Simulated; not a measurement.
**SiC: LAPW beside PAW**

Aim: solve SiC at one geometry with full-potential LAPW, frozen-core PAW and datasets made for this crystal, and see where they agree.

The COD entry's cell or inner coordinates are ideal or old and differ from later refinements, so a difference from it is no clean test against experiment.

Computed with an electronic-structure code (DFT PBE, scalar-relativistic, unless a step's input says otherwise).

**What was measured.**

“Insight into the structural, elastic and electronic properties of a new orthorhombic 6O-SiC polytype”, 2020, pmc:7200658 quotes, for a bulk crystal of SiC: band gap 2.4 eV (indirect).

The results are compared with them further down.

### 1 Starting point

Symmetry: F-43m, No. 216, cubic system. Conventional cell: a = 4.348 Å, b = 4.348 Å, c = 4.348 Å, α = 90.00°, β = 90.00°, γ = 90.00°. Si (site symmetry -43m) has 4 C at 1.88 Å as nearest neighbours. C (site symmetry -43m) is surrounded by 4 Si at 1.88 Å.

As a file:

```cif
data_structure
_symmetry_space_group_name_H-M 'F-43m'
_symmetry_Int_Tables_number 216
_cell_length_a 4.3480
_cell_length_b 4.3480
_cell_length_c 4.3480
_cell_angle_alpha 90.000
_cell_angle_beta 90.000
_cell_angle_gamma 90.000
_cell_volume 82.20
loop_
_atom_site_label
_atom_site_type_symbol
_atom_site_symmetry_multiplicity
_atom_site_Wyckoff_symbol
_atom_site_fract_x
_atom_site_fract_y
_atom_site_fract_z
_atom_site_occupancy
Si1 Si 4 a 0.00000 0.00000 0.00000 1
C1 C 4 c 0.25000 0.25000 0.25000 1
```

The file gives the conventional cell by its symmetry; the runs use the cell typed in the input.

The structure is an experimental refinement, used without relaxation.

Atoms are numbered in the order of the input: Si1, C2.

### 2 Full-potential LAPW

input.yaml reads:

```yaml
crystal:
  lattice:
    - [0.0, 2.174, 2.174]
    - [2.174, 0.0, 2.174]
    - [2.174, 2.174, 0.0]
  atoms:
    - { symbol: Si, position: [0.0, 0.0, 0.0] }
    - { symbol: C, position: [0.75, 0.75, 0.75] }
kpoints:
  mp_grid: { grid: [16, 16, 16] }
  band_path:
    path:
      - [0.0, 0.0, 0.0]
      - [-0.5, -0.5, 0.0]
      - [-0.375, -0.375, 0.25]
      - [-0.375, 0.0, 0.375]
      - [0.0, 0.0, 0.0]
      - [0.0, 0.0, 0.5]
      - [-0.5, -0.25, 0.25]
      - [-0.5, -0.5, 0.0]
    npoints: 8
scf:
  occupations: { method: fermi_dirac, width: 0.05 }
hamiltonian:
  xc: pbe
  pseudopotentials: { kind: all_electron, lapw: { basis_error: 0.00025 } }
output:
  forces: true
  stress: true
  eigenvalues: true
  populations: true
  dos: { projected: true, de: 0.2, e_range: [-14, 8] }
```

Output:

```text
Si: projections on atomic orbitals take those of the free atom 1s2 2s2 2p6 3s2 3p2, of charge +0.00 (hamiltonian.pseudopotentials.projection_atoms)
C: projections on atomic orbitals take those of the free atom 1s2 2s2 2p2, of charge +0.00 (hamiltonian.pseudopotentials.projection_atoms)
LAPW: plane waves up to 10.437 Å⁻¹, error target 2.5e-4 eV per atom; small_component_spin mean_spin; C in spheres of 0.882 Å, 6 of its electrons in bands, Dirac shells []; Si in spheres of 1.001 Å, 12 of its electrons in bands, Dirac shells []
Engine: dft
Pseudopotentials: kind: all_electron
Pseudopotential: Si, LAPW, valence charge 12, Koelling and Harmon's equation, gaussian nucleus
Pseudopotential: C, LAPW, valence charge 6, Koelling and Harmon's equation, gaussian nucleus
Functional definition: PBE
  parameter kappa = 0.804
  parameter beta = 0.06672455060314922
  exchange = pbe_x(kappa = kappa, mu = beta*pi^2/3)
  correlation = pbe_c(beta = beta)
Crystal: 2 atoms, lattice volume = 20.550 Å³
Basis set: ecut = 414.9989269956527 eV, 411 PW (Γ), exchange–correlation at level 2
Bands: 13, of which v1, the nominal top of the filled ones, is band 9 counted from 1 (8 counted from 0)
Symmetry: 24 space group operations
Space group: F-43m (ITA 216), of the structure as read, at distance tolerance 2.7e-5 Å
k-points: 145 of 4096 (time reversal used)
Non-local potential: Si, projectors of the file, none
Non-local potential: C, projectors of the file, none
Initial density: superposition of atomic densities (chi_scale 0.1, normalization cell, long waves kept (reshape's long-wave potential 0.00 eV rms))
Initial wavefunctions: plane waves of lowest kinetic energy (no species holds an atomic orbital)
Functional: x = pbe(κ = 0.804, μ = 0.2195149727645171), c = pbe(β = 0.06672455060314922)
iter 1 solved again at ethr=2.72e-2 eV; its pass at ethr=1.00e-1 eV (dr2=4.90e0 eV) is discarded
SCF iter   1: F=—  HF=-8931.391214 eV  |F-HF|=—  |Δ(HF+E_count)|=         —  Δρ=1.42e-1  dr2=4.90e0  ethr=2.72e-2  ⟨swp⟩=2.0  Hψ=13230  notcnv=0
preconditioner: auto → none  [insulator: Δε(μ)=3.494 eV  Ē_g=14.887 eV  σ=0.050 eV  W_gap=1.00  n_scr=8 (ndim 8)  ℏωp=23.2 eV  f_vac=0.000  D(μ)=0.00/eV (n_scr^D=0)  ε∞_Penn≈3.4]
iter 2 solved again at ethr=1.02e-3 eV; its pass at ethr=2.72e-2 eV (dr2=1.84e-1 eV) is discarded
SCF iter   2: F=—  HF=-8929.630158 eV  |F-HF|=—  |Δ(HF+E_count)|=    1.76e0  Δρ=3.74e-2  dr2=1.84e-1  ethr=1.02e-3  ⟨swp⟩=2.0  Hψ=10040  notcnv=0
SCF iter   3: F=—  HF=-8929.533941 eV  |F-HF|=—  |Δ(HF+E_count)|=         —  Δρ=1.67e-2  dr2=3.55e-2  ethr=1.02e-3  ⟨swp⟩=3.0  Hψ=5817  notcnv=0
the basis was enlarged: its passes take 450.7 KiB over the memory plan, 1 of 1 planned eigensolver slots
SCF iter   4: F=—  HF=-8929.531798 eV  |F-HF|=—  |Δ(HF+E_count)|=   2.14e-3  Δρ=1.15e-3  dr2=2.13e-4  ethr=1.97e-4  ⟨swp⟩=2.0  Hψ=5094  notcnv=0
SCF iter   5: F=—  HF=-8929.531834 eV  |F-HF|=—  |Δ(HF+E_count)|=   3.67e-5  Δρ=1.93e-4  dr2=3.58e-6  ethr=1.19e-6  ⟨swp⟩=3.0  Hψ=4965  notcnv=0
SCF iter   6: F=—  HF=-8929.531841 eV  |F-HF|=—  |Δ(HF+E_count)|=   6.21e-6  Δρ=4.86e-5  dr2=3.16e-7  ethr=1.99e-8  ⟨swp⟩=3.0  Hψ=5093  notcnv=0
SCF iter   7: F=-8929.531841 eV  HF=-8929.531841 eV  |F-HF|=5.02e-10  |Δ(HF+E_count)|=   8.14e-8  Δρ=3.46e-6  dr2=1.11e-9  ethr=1.76e-9  ⟨swp⟩=3.0  Hψ=4978  notcnv=0
SCF 1 converged in 7 iterations: F = -8929.531841 eV  dr2 = 1.11e-9
NSCF: frozen V_eff on 57 k-points
SCF converged after 7 iterations
Free energy (F): -8929.531841 eV
Harris-Foulkes:  -8929.531841 eV  (|F-HF|=5.02e-10)
Internal energy: -8929.531841 eV  (E = F + TS)
E sigma→0 (E₀):  -8929.531841 eV
Fermi energy:    11.576729 eV
--- Per-component energies (eV) ---
  E_band       = -1180.259962
  E_kinetic    = 8949.428423
  E_xc         = -717.689621
  E_electrostatic = -17161.270643  (all electrons and nuclei)
  E_smearing   = -0.000000  (= −TS)
  E_closure    = 0.000000  (closes the sum)
  E_atoms      = -8914.489707  (free atoms, spherical and without spin; not in F)
  Σ components = -8929.531841   (vs F -8929.531841, Δ=0.00e0)
  Basis errors (estimates in eV, not in F): energy 1.3e-4 per atom: plane waves 1.2e-4 (7.5e-5 summed), levels above the bands 2.0e-90, relativity 7.7e-9, radial functions 9.1e-6, core shells 1.3e-13; eigenvalues (radial functions only) 7.3e-7; not estimated: angular momenta, meshes, grids; target (lapw.basis_error) 2.5e-4; muffin-tin radii C 0.882 Å, Si 1.001 Å
--- Forces (eV/Å), atoms counted from 1 ---
  atom   1  Si    -0.00000000     0.00000000     0.00000000
  atom   2  C      0.00000000     0.00000000    -0.00000000
  max |Σ_I F_I| component: 5.55e-17 eV/Å
--- Stress (GPa, compression-positive) ---
        4.847137      -0.000000       0.000000
       -0.000000       4.847137       0.000000
        0.000000       0.000000       4.847137
  P = ⅓ Tr σ = 4.8471 GPa (48.471 kbar)
--- Band table (eV; the first three rows and the last of 145) ---
  k-point 0: bands = ["-252.6650", "-122.2774", "-78.3181", "-78.3181", "-78.3181", "-4.6046", "10.8545", "10.8545", "10.8545", "17.1581", "18.2054", "18.2054", "18.2054"]
  k-point 1: bands = ["-252.6650", "-122.2774", "-78.3182", "-78.3182", "-78.3182", "-4.5277", "10.4284", "10.7997", "10.7997", "17.3300", "18.2677", "18.3086", "18.3086"]
  k-point 2: bands = ["-252.6650", "-122.2774", "-78.3184", "-78.3182", "-78.3182", "-4.2982", "9.3680", "10.6530", "10.6530", "17.3854", "18.5579", "18.5579", "18.7421"]
  k-point 144: bands = ["-252.6650", "-122.2772", "-78.3194", "-78.3193", "-78.3189", "0.6806", "3.8196", "5.8350", "6.1407", "16.0724", "20.3494", "20.3816", "20.6546"]
--- Löwdin populations: 2 sites ---
  site symbol       q [e]
     0     Si     12.9473
     1      C      6.9779
  spilling = 0.003742 (of n_electrons = 20.000000)
```

Run time: 13 s. Hardware: 1 thread, shared host.

Result: pressure 4.85 GPa; gap 1.35 eV, indirect from Γ to X.

Levels at the path's labelled points, in eV from the valence-band top:

```csv
point,band 6,band 7,band 8,band 9,band 10,band 11,band 12
Γ,-15.46,0.00,0.00,0.00,6.30,7.35,7.35
X,-10.41,-7.82,-3.20,-3.20,1.35,4.35,14.10
U,-10.41,-7.29,-5.57,-2.61,3.11,7.81,11.90
K,-10.41,-7.29,-5.57,-2.61,3.11,7.81,11.90
Γ,-15.46,0.00,0.00,0.00,6.30,7.35,7.35
L,-11.87,-8.57,-1.06,-1.06,5.49,7.25,7.25
W,-10.17,-7.03,-5.02,-4.71,5.22,9.49,9.53
X,-10.41,-7.82,-3.20,-3.20,1.35,4.35,14.10
```

States per cell, counted by energy window (eV from the valence-band top, on a grid of 0.20 eV):

```csv
from,to,total,C 2p,Si 3p,Si 3s,C 2s
-10,-9,0.00,0.00,0.00,0.00,0.00
-9,-8,0.09,0.04,0.03,0.02,0.00
-8,-7,0.79,0.39,0.14,0.22,0.04
-7,-6,0.48,0.23,0.09,0.09,0.06
-6,-5,0.48,0.25,0.13,0.04,0.05
-5,-4,0.70,0.39,0.21,0.05,0.04
-4,-3,0.93,0.56,0.29,0.04,0.03
-3,-2,1.08,0.71,0.31,0.03,0.02
-2,-1,1.02,0.75,0.23,0.01,0.01
-1,0,0.43,0.36,0.06,0.00,0.00
0,1,0.00,0.00,0.00,0.00,0.00
1,2,0.03,0.00,0.01,0.00,0.01
2,3,0.14,0.01,0.07,0.00,0.03
3,4,0.29,0.05,0.13,0.01,0.05
4,5,0.58,0.13,0.23,0.04,0.05
5,6,0.84,0.16,0.29,0.12,0.08
```

### 3 Frozen-core PAW

input.yaml: that of step 2 with these lines changed.

```diff
@@ -25,3 +25,3 @@
   xc: pbe
-  pseudopotentials: { kind: all_electron, lapw: { basis_error: 0.00025 } }
+  pseudopotentials: { kind: paw }
 output:
@@ -30,3 +30,5 @@
   eigenvalues: true
+  efg: { contact_densities: true }
   populations: true
+  bader: true
   dos: { projected: true, de: 0.2, e_range: [-14, 8] }
```

Output:

```text
[... 1 set-up line as earlier in the session ...]
Pseudopotentials: kind: paw
Pseudopotential: Si, paw, valence charge 4, recommended cutoff 420 eV (normal)
Pseudopotential: C, paw, valence charge 4, recommended cutoff 420 eV (normal)
[... 5 set-up lines as earlier in the session ...]
Crystal: 2 atoms, lattice volume = 20.550 Å³
Basis set: ecut = 420 eV, 411 PW (Γ), exchange–correlation on 48×48×48 points (8 copies of the dense FFT grid, shifted against one another)
Bands: 8, of which v1, the nominal top of the filled ones, is band 4 counted from 1 (3 counted from 0)
[... 2 set-up lines as earlier in the session ...]
k-points: 145 of 4096 (time reversal used)
Non-local potential: Si, projectors of the file, l = 0: 2, l = 1: 2, l = 2: 2
Non-local potential: C, projectors of the file, l = 0: 2, l = 1: 2, l = 2: 1
PAW form: soft (Blöchl's): semilocal exchange-correlation on the pseudo side does not see the compensation charge
PAW one-centre angular grid: Si, 110 points (default); XC on 64 Gauss nodes
PAW one-centre angular grid: C, 110 points (default); XC on 64 Gauss nodes
Initial density: superposition of atomic densities (neutral atoms: chi_scale 0, normalization atom), corrected by the library's trained network
Initial wavefunctions: pseudopotential atomic-orbital guess
[... 1 set-up line as earlier in the session ...]
SCF iter   1: F=—  HF=-887.153536 eV  |F-HF|=—  |Δ(HF+E_count)|=         —  Δρ=2.21e-3  dr2=1.01e-3  ethr=1.77e-3  ⟨swp⟩=5.5  Hψ=9480  notcnv=0
preconditioner: auto → none  [insulator: Δε(μ)=1.331 eV  Ē_g=14.103 eV  σ=0.050 eV  W_gap=1.00  n_scr=0 (ndim 8)  ℏωp=23.2 eV  f_vac=0.000  D(μ)=0.00/eV (n_scr^D=0)  ε∞_Penn≈3.7]
SCF iter   2: F=—  HF=-887.153493 eV  |F-HF|=—  |Δ(HF+E_count)|=   4.31e-5  Δρ=8.26e-4  dr2=8.49e-5  ethr=1.27e-5  ⟨swp⟩=2.1  Hψ=2741  notcnv=0
SCF iter   3: F=—  HF=-887.153507 eV  |F-HF|=—  |Δ(HF+E_count)|=   1.38e-5  Δρ=3.60e-4  dr2=6.52e-6  ethr=1.06e-6  ⟨swp⟩=2.6  Hψ=1722  notcnv=0
SCF iter   4: F=—  HF=-887.153533 eV  |F-HF|=—  |Δ(HF+E_count)|=   2.60e-5  Δρ=4.04e-5  dr2=2.99e-7  ethr=8.14e-8  ⟨swp⟩=2.1  Hψ=1700  notcnv=0
iter 5 did not close the SCF: its close was put off for the readings that it lacked (scf_convergence_deferred on its scf_iter line)
SCF iter   5: F=-887.153533 eV  HF=-887.153533 eV  |F-HF|=6.56e-10  |Δ(HF+E_count)|=   1.23e-7  Δρ=3.18e-6  dr2=1.50e-9  ethr=3.73e-9  ⟨swp⟩=2.1  Hψ=1695  notcnv=0
SCF iter   6: F=-887.153533 eV  HF=-887.153533 eV  |F-HF|=4.09e-11  |Δ(HF+E_count)|=   1.32e-9  Δρ=4.75e-7  dr2=3.04e-11  ethr=1.88e-11  ⟨swp⟩=1.4  Hψ=3546  notcnv=0
SCF 1 converged in 6 iterations: F = -887.153533 eV  dr2 = 3.04e-11
NSCF: frozen V_eff on 57 k-points
SCF converged after 6 iterations
Free energy (F): -887.153533 eV
Harris-Foulkes:  -887.153533 eV  (|F-HF|=4.09e-11)
Internal energy: -887.153533 eV  (E = F + TS)
E sigma→0 (E₀):  -887.153533 eV
Fermi energy:    10.289307 eV
--- Per-component energies (eV) ---
  E_band       = 29.246062
  E_kinetic    = 136.097602
  E_local      = -103.987605  (includes V_loc(G=0)·N_el)
  E_nonlocal   = 51.937445
  E_hartree    = 31.988820
  E_xc         = -105.627055
  E_vxc        = -109.530949  (∫ρ·V_xc dr)
  E_paw        = -612.123997  (= ΣΔE_a)
  E_vpaw       = -9.248051  (= ΣTr[D̂ρ^β])
  E_aug_tail   = 0.000014  (compensation charges beyond the density's cutoff)
  E_ewald      = -285.438757
  E_smearing   = -0.000000  (= −TS)
  E_closure    = 0.000000  (closes the sum)
  Σ components = -887.153533   (vs F -887.153533, Δ=0.00e0)
--- Forces (eV/Å), atoms counted from 1 ---
  atom   1  Si    -0.00000000     0.00000000    -0.00000000
  atom   2  C      0.00000000    -0.00000000     0.00000000
  max |Σ_I F_I| component: 2.59e-16 eV/Å
--- Stress (GPa, compression-positive) ---
        4.842230       0.000000      -0.000000
       -0.000000       4.842230       0.000000
       -0.000000       0.000000       4.842230
  P = ⅓ Tr σ = 4.8422 GPa (48.422 kbar)
--- PAW observables at the nuclei: V_zz in 10²¹ V/m², potentials from the cell's mean, atoms counted from 1 ---
  atom   1  Si V_zz =    -0.000000   η = 0.0000   by run symmetry: forbidden
            electrostatic potential = -1362.294529 V   contact ρ = 12806.927911 e/Å³
  atom   2  C  V_zz =    -0.000000   η = 0.0000   by run symmetry: forbidden
            electrostatic potential = -418.791993 V   contact ρ = 866.890161 e/Å³
--- Band table (eV; the first three rows and the last of 145) ---
  k-point 0: bands = ["-5.8916", "9.5664", "9.5664", "9.5664", "15.8605", "16.9242", "16.9242", "16.9242"]
  k-point 1: bands = ["-5.8147", "9.1406", "9.5118", "9.5118", "16.0336", "16.9855", "17.0273", "17.0273"]
  k-point 2: bands = ["-5.5852", "8.0809", "9.3655", "9.3655", "16.0945", "17.2762", "17.2762", "17.4551"]
  k-point 144: bands = ["-0.6061", "2.5341", "4.5483", "4.8554", "14.7842", "19.0604", "19.0970", "19.3690"]
--- Löwdin populations: 2 sites ---
  site symbol       q [e]
     0     Si      2.9412
     1      C      4.9817
  spilling = 0.009636 (of n_electrons = 8.000000)
--- Bader charges: 2 sites ---
  site symbol  charge [e]  shift [e]
     0     Si      2.7805     0.0149
     1      C     -2.7805     0.0149
  estimated error of the sums over rays = 4.1e-4 e
```

Run time: 17 s. Hardware: 1 thread, shared host.

This run gives: pressure 4.84 GPa; gap 1.35 eV, indirect from Γ to X.

| atom | Bader charge (e) | basin volume (Å³) |
| --- | --- | --- |
| Si1 | +2.78 | 4.55 |
| C2 | -2.78 | 16.00 |

### 4 Datasets made for this crystal

input.yaml: that of step 3 with these lines changed.

```diff
@@ -25,3 +25,3 @@
   xc: pbe
-  pseudopotentials: { kind: paw }
+  pseudopotentials: { kind: all_electron, datasets: crystal }
 output:
@@ -31,4 +31 @@
   efg: { contact_densities: true }
-  populations: true
-  bader: true
-  dos: { projected: true, de: 0.2, e_range: [-14, 8] }
```

Output (excerpt; [...] marks lines left out):

```text
[...]
[... 1 set-up line as earlier in the session ...]
Pseudopotential: Si, paw, valence charge 12, recommended cutoff 340 eV (normal), Koelling and Harmon's equation, gaussian nucleus
Pseudopotential: C, paw, valence charge 4, recommended cutoff 340 eV (normal), Koelling and Harmon's equation, gaussian nucleus
[... 1 set-up line as earlier in the session ...]
[...]
Crystal: 2 atoms, lattice volume = 20.550 Å³
Basis set: ecut = 340 eV, 283 PW (Γ), exchange–correlation on 48×48×48 points (8 copies of the dense FFT grid, shifted against one another)
Bands: 8, of which v1, the nominal top of the filled ones, is band 4 counted from 1 (3 counted from 0)
[... 2 set-up lines as earlier in the session ...]
k-points: 145 of 4096 (time reversal used)
[...]
--- Forces (eV/Å), atoms counted from 1 ---
  atom   1  Si    -0.00000000     0.00000000     0.00000000
  atom   2  C      0.00000000    -0.00000000     0.00000000
[...]
--- Stress (GPa, compression-positive) ---
        4.846449      -0.000000      -0.000000
       -0.000000       4.846449       0.000000
       -0.000000       0.000000       4.846449
  P = ⅓ Tr σ = 4.8464 GPa (48.464 kbar)
  It holds what live shells' own plane waves past their cutoff add
--- PAW observables at the nuclei: V_zz in 10²¹ V/m², potentials from the cell's mean, atoms counted from 1 ---
  atom   1  Si V_zz =    +0.000000   η = 0.0000   by run symmetry: forbidden
            electrostatic potential = -1362.088733 V   contact ρ = 12815.902956 e/Å³
  atom   2  C  V_zz =    +0.000000   η = 0.0000   by run symmetry: forbidden
            electrostatic potential = -418.798578 V   contact ρ = 867.034723 e/Å³
--- Band table (eV; the first three rows and the last of 145) ---
  k-point 0: bands = ["-4.6046", "10.8544", "10.8544", "10.8544", "17.1581", "18.2054"]
[...]
```

Wall time 6 s (1 thread, shared host).

This run gives: pressure 4.85 GPa; gap 1.35 eV, indirect from Γ to X.

```
atom  contact density (e/Å³)
 Si1                 12815.9
  C2                867.0347
```

### 5 The methods compared

Highest filled and lowest empty level at the labelled points (eV from each run's valence-band top):

```
point  LAPW top  LAPW bottom  PAW top  PAW bottom  crystal datasets top  crystal datasets bottom
    Γ      0.00         6.30     0.00        6.29                  0.00                     6.30
    X     -3.20         1.35    -3.20        1.35                 -3.20                     1.35
    U     -2.61         3.11    -2.60        3.11                 -2.61                     3.11
    K     -2.61         3.11    -2.60        3.11                 -2.61                     3.11
    Γ      0.00         6.30     0.00        6.29                  0.00                     6.30
    L     -1.06         5.49    -1.05        5.49                 -1.06                     5.49
    W     -4.71         5.22    -4.71        5.22                 -4.71                     5.22
    X     -3.20         1.35    -3.20        1.35                 -3.20                     1.35
```

```
          method  pressure (GPa)  gap (eV)  SCF cycles, all passes
            LAPW            4.85      1.35                       7
             PAW            4.84      1.35                       6
crystal datasets            4.85      1.35                       8
```

### 6 Results

```
           quantity                                           value
           pressure  LAPW 4.85, PAW 4.84, crystal datasets 4.85 GPa
         gap (LAPW)                   1.35 eV, indirect from Γ to X
Bader charges (PAW)                           Si1 +2.78, C2 -2.78 e
```

At this geometry the cell is under compression of 4.8 GPa, so it would expand if let go. A gap opens: 1.35 eV, indirect from Γ to X. It is the Kohn-Sham gap of a semilocal functional, which mostly lies below the gap found in experiment. A measured gap of SiC is 2.4 eV (indirect; quoted in “Insight into the structural, elastic and electronic properties of a new orthorhombic 6O-SiC polytype”, 2020, pmc:7200658); the calculated 1.35 eV misses it by -43.7 %. Semilocal functionals fall short of gaps. The calculation has no temperature and no excitons. C 2p states make 83 % of the projected weight in the top eV of the valence band. The projection holds only the free atom's occupied shells (Si 3s, Si 3p, C 2s, C 2p in this range). PAW lies less than 0.01 GPa from LAPW in pressure and less than 0.01 eV in the gap.
